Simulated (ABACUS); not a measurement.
# MgTe (Fm-3m) in ABACUS: further runs, part 2 of 2

ABACUS 3.10.1.

## Step 3: Relaxation of cell and atoms, PBE+D3(BJ)

Input file INPUT:

```
INPUT_PARAMETERS
suffix              MgTe
calculation         cell-relax
basis_type          pw
pseudo_dir          ./
symmetry            1
dft_functional      pbe
ecutwfc             84
pseudo_rcut         7
nspin               1
nbands              17
ks_solver           dav
smearing_method     fd
smearing_sigma      0.00367493
scf_thr             1e-08
scf_nmax            100
mixing_type         broyden
mixing_beta         0.7
cal_force           1
cal_stress          1
vdw_method          d3_bj
relax_nmax          60
force_thr_ev        0.01
relax_method        cg
out_stru            1
stress_thr          0.5
kpar                4
```

Input file STRU:

```
ATOMIC_SPECIES
Te 127.6000 Te.upf
Mg 24.3050 Mg.upf

LATTICE_CONSTANT
1.8897261246

LATTICE_VECTORS
0.0000000000 2.9723952200 2.9723952200
2.9723952200 0.0000000000 2.9723952200
2.9723952200 2.9723952200 0.0000000000

ATOMIC_POSITIONS
Cartesian

Te
0.0
1
2.9723952200 2.9723952200 2.9723952200 1 1 1

Mg
0.0
1
0.0000000000 0.0000000000 0.0000000000 1 1 1
```

Input file KPT:

```
K_POINTS
0
Gamma
6 6 6 0 0 0
```

Potentials or basis: PseudoDojo NC SR 0.4.1 PBE standard, plane waves.

The run is started by

```bash
$ OMP_NUM_THREADS=1 mpirun -np 4 abacus > log
```

running log:

```text
ABACUS v3.10.1

               Atomic-orbital Based Ab-initio Computation at UStc

 ------------------------------------------------------------------------------------

 READING GENERAL INFORMATION
                           global_out_dir = OUT.MgTe/
                           global_in_card = INPUT
                               pseudo_dir = ./
                              orbital_dir =
                                    DSIZE = 4
                                    GSIZE = 1

 READING UNITCELL INFORMATION
                                    ntype = 2
                  lattice constant (Bohr) = 1.88973
              lattice constant (Angstrom) = 1

 READING ATOM TYPE 1
                               atom label = Te
                      L=0, number of zeta = 1
                      L=1, number of zeta = 1
                      L=2, number of zeta = 1
             number of atom for this type = 1

 READING ATOM TYPE 2
                               atom label = Mg
                      L=0, number of zeta = 1
                      L=1, number of zeta = 1
                      L=2, number of zeta = 1
             number of atom for this type = 1

                        TOTAL ATOM NUMBER = 2
CARTESIAN COORDINATES ( UNIT =       1.889726124600 Bohr ).
    atom                   x                   y                   z     mag                  vx                  vy                  vz
tauc_Te1            2.9723952200        2.9723952200        2.9723952200  0.0000        0.0000000000        0.0000000000        0.0000000000
tauc_Mg1            0.0000000000        0.0000000000        0.0000000000  0.0000        0.0000000000        0.0000000000        0.0000000000

                          Volume (Bohr^3) = 354.443
                             Volume (A^3) = 52.523

 Lattice vectors: (Cartesian coordinate: in unit of a_0)
                   +0             +2.9724             +2.9724
              +2.9724                  +0             +2.9724
              +2.9724             +2.9724                  +0
 Reciprocal vectors: (Cartesian coordinate: in unit of 2 pi/a_0)
            -0.168215           +0.168215           +0.168215
            +0.168215           -0.168215           +0.168215
            +0.168215           +0.168215           -0.168215
 The esolver type has been set to : ksdft_pw

                PAO radial cut off (Bohr) = 7

 Read in pseudopotential file is Te.upf
                     pseudopotential type = NC
          exchange-correlation functional = PBE
                 nonlocal core correction = 1
                        valence electrons = 16
                                     lmax = 2
                           number of zeta = 3
                     number of projectors = 6
                           L of projector = 0
                           L of projector = 0
                           L of projector = 1
                           L of projector = 1
                           L of projector = 2
                           L of projector = 2
                PAO radial cut off (Bohr) = 7

 Read in pseudopotential file is Mg.upf
                     pseudopotential type = NC
          exchange-correlation functional = PBE
                 nonlocal core correction = 0
                        valence electrons = 10
                                     lmax = 1
                           number of zeta = 3
                     number of projectors = 4
                           L of projector = 0
[... 310 lines left out ...]
 Largest gradient in stress is 16.245458 kbar.
 Threshold is 0.500000 kbar.

 Relaxation is not converged yet!
CARTESIAN COORDINATES ( UNIT =       1.889726124600 Bohr ).
    atom                   x                   y                   z     mag                  vx                  vy                  vz
tauc_Te1            2.9328205322        2.9328205322        2.9328205322  0.0000        0.0000000000        0.0000000000        0.0000000000
tauc_Mg1            0.0000000000        0.0000000000        0.0000000000  0.0000        0.0000000000        0.0000000000        0.0000000000

                          Volume (Bohr^3) = 340.473301
                             Volume (A^3) = 50.452877
[... 10 lines left out ...]
 -------------------------------------------
 STEP OF RELAXATION : 2
 -------------------------------------------

[... set-up of the moved cell ...]

 PW ALGORITHM --------------- ION=   2  ELEC=   1--------------------------------
 Notice: Threshold on eigenvalues was too large.
 hsover_error=0.260000 > DRHO=0.000164
 Origin diag ethr = 0.010000
 New diag ethr = 0.000001

 Density error is 0.000073314696
                          Error Threshold = 0.000000630699
----------------------------------------------------------
     Energy           Rydberg                 eV
----------------------------------------------------------
 E_KohnSham     -328.6865193759      -4472.0095192992
 E_Harris       -328.6778423622      -4471.8914624717
 E_Fermi        0.6346433393         8.6347656119
----------------------------------------------------------

[... 2 further cycles ...]
 PW ALGORITHM --------------- ION=   2  ELEC=   4--------------------------------

 Density error is 0.000000004483
                          Error Threshold = 0.000000001866
----------------------------------------------------------
     Energy           Rydberg                 eV
----------------------------------------------------------
 E_KohnSham     -328.6865313666      -4472.0096824421
 E_KS(sigma->0) -328.6865242344      -4472.0095854030
 E_Harris       -328.6862638782      -4472.0060430755
 E_band         -42.9695367958       -584.6305408442
 E_one_elec     -177.2710625191      -2411.8965407740
 E_Hartree      92.5730038701        1259.5203336092
 E_xc           -65.2170999355       -887.3241661578
 E_Ewald        -178.7120244972      -2431.5018342776
 E_entropy(-TS) -0.0000142645        -0.0001940783
 E_descf        0.0000000000         0.0000000000
[... 5 lines left out ...]
 charge density convergence is achieved
 final etot is -4472.00968244211 eV
 EFERMI = 8.63512662121 eV

 STATE ENERGY(eV) AND OCCUPATIONS    NSPIN == 1
[... levels at 4 further k points ...]

------------------------------------------------------------------------------------------
 TOTAL-FORCE (eV/Angstrom)
------------------------------------------------------------------------------------------
                       Te1         0.0000000000         0.0000000000         0.0000000000
                       Mg1         0.0000000000         0.0000000000         0.0000000000
------------------------------------------------------------------------------------------
[... 13 lines left out ...]
 Largest gradient in stress is 3.803404 kbar.
 Threshold is 0.500000 kbar.

 Relaxation is not converged yet!
CARTESIAN COORDINATES ( UNIT =       1.889726124600 Bohr ).
    atom                   x                   y                   z     mag                  vx                  vy                  vz
tauc_Te1            2.9398849322        2.9398849322        2.9398849322  0.0000        0.0000000000        0.0000000000        0.0000000000
tauc_Mg1            0.0000000000        0.0000000000        0.0000000000  0.0000        0.0000000000        0.0000000000        0.0000000000

                          Volume (Bohr^3) = 342.939566
                             Volume (A^3) = 50.818340
[... 10 lines left out ...]
 -------------------------------------------
 STEP OF RELAXATION : 3
 -------------------------------------------

[... set-up of the moved cell ...]

 PW ALGORITHM --------------- ION=   3  ELEC=   1--------------------------------
 Notice: Threshold on eigenvalues was too large.
 hsover_error=0.260000 > DRHO=0.000086
 Origin diag ethr = 0.010000
 New diag ethr = 0.000000

 Density error is 0.000100836826
                          Error Threshold = 0.000000329993
----------------------------------------------------------
     Energy           Rydberg                 eV
----------------------------------------------------------
 E_KohnSham     -328.6865464489      -4472.0098876469
 E_Harris       -328.6959651570      -4472.1380357446
 E_Fermi        0.6273679088         8.5357783019
----------------------------------------------------------

[... 2 further cycles ...]
 PW ALGORITHM --------------- ION=   3  ELEC=   4--------------------------------

 Density error is 0.000000004480
                          Error Threshold = 0.000000002560
----------------------------------------------------------
     Energy           Rydberg                 eV
----------------------------------------------------------
 E_KohnSham     -328.6865627135      -4472.0101089381
 E_KS(sigma->0) -328.6865552615      -4472.0100075479
 E_Harris       -328.6866004479      -4472.0106223401
 E_band         -43.1388051980       -586.9335556045
 E_one_elec     -177.9653459392      -2421.3427513148
 E_Hartree      92.8310058640        1263.0306308215
 E_xc           -65.2107207035       -887.2373722535
 E_Ewald        -178.2825882239      -2425.6590540323
 E_entropy(-TS) -0.0000149041        -0.0002027803
 E_descf        0.0000000000         0.0000000000
[... 105 lines left out ...]
 Largest gradient in stress is 0.043796 kbar.
 Threshold is 0.500000 kbar.

 Relaxation is converged!

 --------------------------------------------
 !FINAL_ETOT_IS -4472.0101089381132624 eV
 --------------------------------------------
```

What came out:

```yaml
Free_energy: -4472.0101 eV
Relaxed_volume: 25.41 Å³/atom
Relaxed_cell: a = 4.158 Å, b = 4.158 Å, c = 4.158 Å, α = 60.00°, β = 60.00°, γ = 60.00°
Space_group_after_relaxing_to_0.05_Å: Fm-3m (No. 225)
Energy_gained_by_relaxing: 4.4 meV/atom
Ionic_steps: 3
Pressure_after_relaxing: 0.0 GPa
Band_gap_on_the_k_mesh: 0.46 eV, indirect (least direct gap 2.36 eV)
Dispersion_energy_per_atom: -0.401 eV
```

The path:
```csv
step,energy change (eV),largest force (eV/Å),pressure (GPa),volume (Å³)
1,0.0000,0.0000,-1.62,52.52
2,-0.0084,0.0000,0.38,50.45
3,-0.0088,0.0000,0.00,50.82
```

Final structure:
```
Te Mg
1.0
     0.00000    2.93988    2.93988
     2.93988    0.00000    2.93988
     2.93988    2.93988    0.00000
Te Mg
1 1
Direct
  0.50000 0.50000 0.50000
  0.00000 0.00000 0.00000
```

Caveat: spin-orbit coupling is left out, which moves the levels of the heavy elements.

## Step 4: Relaxation of cell and atoms, PBE+D3(BJ)+ABC

INPUT, as its differences from that of step 3:

```diff
@@ -21,2 +21,3 @@
 vdw_method          d3_bj
+vdw_abc             1
 relax_nmax          60
```

STRU is that of step 3.

KPT is that of step 3.

The run is started by

```bash
$ OMP_NUM_THREADS=1 mpirun -np 4 abacus > log
```

Hardware: 4 MPI ranks of Intel Xeon at 2.60GHz (Ice Lake), shared host.

It converged, with:

```yaml
Free_energy: -4471.9635 eV
Relaxed_volume: 25.54 Å³/atom
Relaxed_cell: a = 4.165 Å, b = 4.165 Å, c = 4.165 Å, α = 60.00°, β = 60.00°, γ = 60.00°
Space_group_after_relaxing_to_0.05_Å: Fm-3m (No. 225)
Energy_gained_by_relaxing: 3.1 meV/atom
Ionic_steps: 3
Pressure_after_relaxing: 0.0 GPa
Band_gap_on_the_k_mesh: 0.46 eV, indirect (least direct gap 2.35 eV)
Dispersion_energy_per_atom: -0.375 eV
```

The path:
```
step  energy change (eV)  largest force (eV/Å)  pressure (GPa)  volume (Å³)
   1              0.0000                0.0000           -1.37        52.52
   2             -0.0059                0.0000            0.32        50.77
   3             -0.0062                0.0000            0.00        51.09
```

Final structure:
```
CELL_PARAMETERS angstrom
0.00000 2.94506 2.94506
2.94506 0.00000 2.94506
2.94506 2.94506 0.00000
ATOMIC_POSITIONS crystal
Te 0.50000 0.50000 0.50000
Mg 0.00000 0.00000 0.00000
```

Levels at points of the mesh, in eV from the valence-band top:
```csv
k point,band 11,band 12,band 13,band 14,band 15,band 16
"(0.00, 0.00, 0.00)",0.00,0.00,0.00,2.36,6.03,6.03
"(0.50, 0.50, 0.50)",-5.00,-0.54,-0.54,3.21,4.47,4.47
"(0.50, 0.50, 0.00)",-4.24,-1.89,-1.89,0.46,3.03,10.32
```

Caveat: spin-orbit coupling is left out, which moves the levels of the heavy elements. A k mesh can miss the band edges.

## Step 5: The runs side by side

| level | gap on the mesh (eV) | pressure (GPa) | relaxed volume (Å³/atom) |
| --- | --- | --- | --- |
| PBE+D3 | 0.45 | 0.0 | 25.94 |
| PBE+D3(BJ) | 0.46 | 0.0 | 25.41 |
| PBE+D3(BJ)+ABC | 0.46 | 0.0 | 25.54 |

Alike in all rows: task relaxation of cell and atoms; potentials or basis PseudoDojo NC SR 0.4.1 PBE standard, plane waves; no spin polarisation; cell relaxed; k mesh 6 × 6 × 6; cutoff (eV) 1143; smearing fermi-dirac 0.05 eV.

Caveats: spin-orbit coupling is left out, which moves the levels of the heavy elements.

Total energies depend on the potentials used, so only differences within one code and one set of settings carry meaning.
